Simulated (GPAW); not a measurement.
Runs of GPAW 26.7.0 on TiTeSe. Symmetry: P3m1, No. 156, trigonal system. The conventional cell has a = 3.685 Å, b = 3.685 Å, c = 6.635 Å, α = 90.00°, β = 90.00°, γ = 120.00°. Te (site symmetry 3m) has 3 Ti at 2.79 Å as nearest neighbours. Se (site symmetry 3m) is surrounded by 3 Ti at 2.54 Å. Around Ti (site symmetry 3m) lie 3 Se at 2.54 Å and 3 Te at 2.79 Å. The cell comes from a database or a generator and needn't be the stable form of this composition.

```tsv
task	level	potentials or basis	cell	k mesh	band path	band points	gap on the mesh (eV)	pressure (GPa)	largest force (eV/Å)
band structure	LDA	the program's PAW data sets (release 1.2.1) made for this functional, pw	as given	7 × 7 × 4	GMKGALHA,LM,KH	60	-	-4.8	(a)
single point	PBEsol	PAW data sets generated in the run's folder for this functional, pw	as given	8 × 8 × 4	-	-	none	-2.8	0.07
single point	PBEsol	PAW data sets generated in the run's folder for this functional, pw	atoms moved at random, drawn with an rms of 0.05 Å	8 × 8 × 4	-	-	none	-3.0	0.74
band structure	PBEsol	PAW data sets generated in the run's folder for this functional, pw	as given	7 × 7 × 4	GMKGALHA,LM,KH	60	-	-2.8	0.08
```

Alike in all rows: no spin polarisation; cutoff (eV) 600; smearing fermi-dirac 0.05 eV.

Problem. Estimate the missing entries.

Solution. (a) 0.29.

Caveats: spin-orbit coupling is left out, which moves the levels of the heavy elements (some runs); this functional lacks dispersion, which binds the layers, so the pressure and a relaxed spacing across them are unreliable (some runs).

A k mesh can miss the band edges, and the runs leave out spin-orbit coupling on Se, Te.

A gap of «none» marks a metal or a gap under the smearing width.

Wall-clock times with 3 atoms in the input: LDA band structure, 76 s; PBEsol band structure, 78 s; PBEsol single point (2 runs), 41 s to 2.3 min each. They ran on one thread of Arm Neoverse V2. Each time covers all that its run computed. The hosts were shared, so the times are rough.
